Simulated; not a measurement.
MnAu (P4/mmm); parallel moments.

```
Mn Au
1.0
     3.18872   -3.18872    0.00000
     3.18872    3.18872    0.00000
     3.18872    0.00000    3.30986
Mn Au
2 2
Direct
  0.75000 0.25000 0.50000
  0.25000 0.75000 0.50000
  0.00000 0.00000 0.00000
  0.50000 0.50000 0.00000
```

The source of the geometry is a structure from the Materials Project, repeated to hold the magnetic orders; atoms and cell stay fixed.

Settings: PBE, 9×9×9 k mesh, Fermi–Dirac smearing of 0.03 eV. PAW means the program on its default frozen-core files. Site moments are integrated in spheres about the atoms. Start moments (μB): Mn1 4, Mn2 4.

The self-consistent cycle went as follows.

```tsv
iteration	Harris–Foulkes energy less the last (meV)	density residual (eV)	M (μB)	∫|m| (μB)
1	-40063.000	5.7e+02	0.9613	1.0227
2	-7186.356	4.2e+01	7.0108	7.1614
3	-330.884	4.3e+00	8.0578	8.2339
4	183.334	3.7e-01	8.0761	8.2692
5	76.928	2.4e-02	8.2123	8.4329
6	44.337	1.5e-02	8.2494	8.4852
7	-0.199	6.0e-03	8.3323	8.6279
8	0.178	6.9e-05	8.3309	8.6280
9	0.021	5.0e-05	8.3306	8.6282
10	0.000	7.7e-07	8.3311	8.6304
11	0.000	7.7e-07	8.3312	8.6306
12	0.000	2.9e-08	8.3312	8.6306
```

Site moments (μB): Mn1 3.98, Mn2 3.98, Au3 0.09, Au4 0.09. Cell moment 8.33 μB.

The runs typed with the search for lower states off end where their start leads. Spin–orbit coupling is left out although heavy atoms are present. The magnetic state is the one that this cell and start allow. It needn't be the compound's measured order, which may need a larger cell or be absent.

The run behind this (4 atoms in its input) took 21 s of wall time on 2 threads of AMD EPYC 7R43 (Zen 3), with a peak memory of 0.62 GiB. Launch command: `dft run input.yaml --threads 2 --pin off --max-ram 6144MiB --backend cpu --events-out ev --progress --plain --runs-dir out`. The host was shared with other jobs. The program was a development build.
